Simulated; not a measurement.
CrAgS2:

```
Ag Cr S
1.0
     1.74870    1.00961    6.82700
    -1.74870    1.00961    6.82700
     0.00000   -2.01922    6.82700
Ag Cr S
1 1 2
Direct
  0.84400 0.84400 0.84400
  0.00000 0.00000 0.00000
  0.26590 0.26590 0.26590
  0.72870 0.72870 0.72870
```

Base run:

```yaml
Program: an electronic-structure code
Functional: revPBE
Potentials_or_basis: built-in PAW
Cutoff: "420 eV (not typed: the program's choice for these potentials)"
k_mesh: 9 × 9 × 9
Occupations: fermi-dirac, width 0.05 eV
Spin: collinear spin, ferromagnetic start
Starting_moments: "[0.0, 3.0, 0.0, 0.0] μB"
```

Its results: band gap on the k mesh 0.83 eV, indirect (least direct gap 0.94 eV); pressure 3.5 GPa; net moment 3.00 μB per cell; site moments Ag +0.01; Cr +2.68; S -0.02, -0.06 μB; largest force 0.517 eV/Å.

Q: The run is repeated on the same cell with these changes: functional from revPBE to BLYP. What comes out?

A: Band gap on the k mesh 0.70 eV, indirect (least direct gap 0.99 eV); pressure 6.8 GPa; net moment 3.00 μB per cell; site moments Ag +0.01; Cr +2.65; S -0.00, -0.04 μB; largest force 0.484 eV/Å.

Caveats: a cell with one magnetic atom can't hold antiferromagnetic order, which such compounds often take; the PAW data sets come from PBE, with cores solved anew for the run's functional, which leaves a small shift of forces and pressure.

Wall-clock times with 4 atoms in the input: BLYP band structure, 32 s; revPBE band structure, 36 s. They ran on 2 threads of Intel Xeon Platinum 8488C (Sapphire Rapids). The times give a sense of scale, and aren't a controlled comparison. The hosts were shared with other jobs. The program was a development build.
